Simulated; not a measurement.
## Cs2SbF5 (Cmcm): the band gap by level of theory

All numbers come from a plane-wave code. No magnetic order and no zero-point or thermal motion.

Cs2SbF5 (Cmcm) from a database structure, relaxed with r2SCAN. It is orthorhombic, Cmcm (No. 63); a = 6.641 Å, b = 14.324 Å, c = 7.165 Å in the conventional setting, 21.30 Å³ an atom. Cs has 12 F at 3.12–3.59 Å; Cs has 9 F at 2.95–3.41 Å; Sb has 5 F at 1.97–2.09 Å; F has 1 Sb at 2.09 Å and 4 Cs at 2.95–3.41 Å; F has 1 Sb at 1.97 Å and 5 Cs at 3.08–3.59 Å.

```xyz
16
Lattice="3.3207 -7.1620 0.0000 3.3207 7.1620 0.0000 0.0000 0.0000 7.1648" Properties=species:S:1:pos:R:3 pbc="T T T"
Cs    3.3207    3.7223    1.7912
Cs    3.3207   -3.7223    5.3736
Cs    3.3207   -0.8397    1.7912
Cs    3.3207    0.8397    5.3736
Sb    3.3207   -5.8878    1.7912
Sb    3.3207    5.8878    5.3736
F     1.4813    1.6516    0.3652
F     5.1601   -1.6516    6.7997
F     5.1601   -1.6516    3.9476
F     5.1601    1.6516    3.2173
F     1.4813    1.6516    3.2173
F     1.4813   -1.6516    3.9476
F     1.4813   -1.6516    6.7997
F     5.1601    1.6516    0.3652
F     3.3207   -3.9203    1.7912
F     3.3207    3.9203    5.3736
```

Relaxed lattice by functional, symmetry kept:
```tsv
functional	k mesh	a (Å)	b (Å)	c (Å)	volume (Å³/atom)
PBE	4×4×4	6.807	15.376	7.212	23.59
r2SCAN	4×4×4	6.641	14.324	7.165	21.30
```

On this one geometry the levels give:

| level | k mesh | gap (eV) | kind | edges | least direct gap (eV) |
| --- | --- | --- | --- | --- | --- |
| PBE | 4×4×4 | 4.90 | indirect | Γ → T–Y (0.60) | 4.97 |
| PBE+SOC | 4×4×4 | 4.87 | indirect | Γ → T–Y (0.56) | 4.94 |
| r2SCAN | 4×4×4 | 5.39 | indirect | Γ → T–Y (0.56) | 5.46 |
| HSE06 | 4×4×2 | 6.17 | indirect | Γ → T–Y (0.56) | 6.24 |
| PBE0 | 4×4×2 | 6.91 | indirect | Γ → T–Y (0.56) | 6.98 |

PBE: smearing of 0.02 eV; the others have fixed occupations.
Wave cutoffs: 420 eV, 500 eV (r2SCAN).
Points off the special ones are mesh points or PBE's searched band edges, reused at the other levels.

With HSE06 the valence top lies at Γ and the conduction bottom at T–Y (0.56 of the way from T), 6.17 eV higher; the smallest vertical gap, at T–Y (0.60 of the way from T), is 6.24 eV. Spin-orbit coupling changes the PBE gap by -0.03 eV, to 4.87 eV.

r2SCAN covers 39 % of the step from PBE to HSE06. Spin-orbit coupling moves the least or the direct gap by up to 0.03 eV, so it can be left out where a tenth of an eV counts. Among these functionals the gap stays indirect.

r2SCAN (ground state on 4×4×4): ε∞: 2.49, 2.33 and 2.46 along x, y and z. Born charges, averaged over directions: Cs +1.34 to +1.42, Sb +3.37, F -1.26 to -1.08 e. The program notes that the ground state's band table doesn't vouch for all the bands that the response reads.

Only the levels marked +SOC include spin-orbit coupling.

The meshes of the hybrids are coarse, so their gaps aren't converged to the digits shown.

Time and hardware: 8 timed runs behind this (inputs of 16 atoms) needed 8.8 s to 3.3 min of wall time each (median 77 s), on one NVIDIA H100 GPU, with 2 threads of AMD EPYC 7R13 (Zen 3). For example: r2SCAN single point, 8.8 s; PBE band structure, 21 s; r2SCAN relaxation, 44 s; PBE relaxation, 1.9 min; PBE0 single point, 2.9 min; HSE06 single point, 3.3 min. This isn't a like-for-like benchmark. The hosts were shared with other jobs. The program was a development build.
